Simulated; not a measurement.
# BeB₂: what symmetry allows forces and stress to be

```
CELL_PARAMETERS angstrom
2.91668 0.00000 0.00000
-1.45834 2.52592 0.00000
0.00000 0.00000 2.69192
ATOMIC_POSITIONS crystal
Be 0.00000 0.00000 0.01475
B 0.33333 0.66667 0.49263
B 0.66667 0.33333 0.49263
```

Computed with DFT PBE, scalar-relativistic, plane waves, PAW.

Cutoff 420 eV; k points 15×15×14 on the computed 3-atom cell (Γ-centred); Gaussian smearing, width 0.10 eV; no spin polarisation.

This distorted cell has space group P6mm, with 12 operations.

Problem. Without a calculation: in which directions can each atom feel a force?

Solution. A force must be left unchanged by every operation that keeps its atom in place, so it lies in the space that those operations leave fixed. Atoms that the group maps onto each other feel forces of one size.
```
atom site symmetry operations at the site equivalent to atom allowed force (Cartesian)
 Be1            6mm                      12                   1   along (0.00, 0.00, 1.00)
  B2            3m.                       6                   2   along (0.00, 0.00, 1.00)
  B3            3m.                       6                   2   along (0.00, 0.00, 1.00)
```

That leaves 2 independent force components of 9, tied by 1 condition that the forces sum to zero, so 1 remains. A relaxation in this cell that keeps the symmetry moves the atoms in these directions alone.

Problem. And the stress tensor?

Solution. It must be invariant under the point group, which leaves 2 independent components: yz, xz, xy vanish; xx = yy.

Problem. Do the computed values obey this?

Solution. Yes. Forces (eV/Å):
```
Be1  0.000  0.000 -0.127
B2   0.000  0.000  0.064
B3   0.000  0.000  0.064
```

Stress (GPa, compression positive, xx yy zz yz xz xy): 5.79 5.79 21.81 0.00 0.00 0.00. The program imposes the same operations on density, forces and stress, so this confirms the analysis and is no independent test of the calculation.

Run time: the PBE single point behind this (3 atoms in its input) needed 4.2 s (wall time) on one thread (processor not recorded). Launch command: `dft run input.yaml --threads 1 --pin off --max-ram 1331MiB --backend cpu --events-out ev --progress --plain --runs-dir out`. The program was a development build.
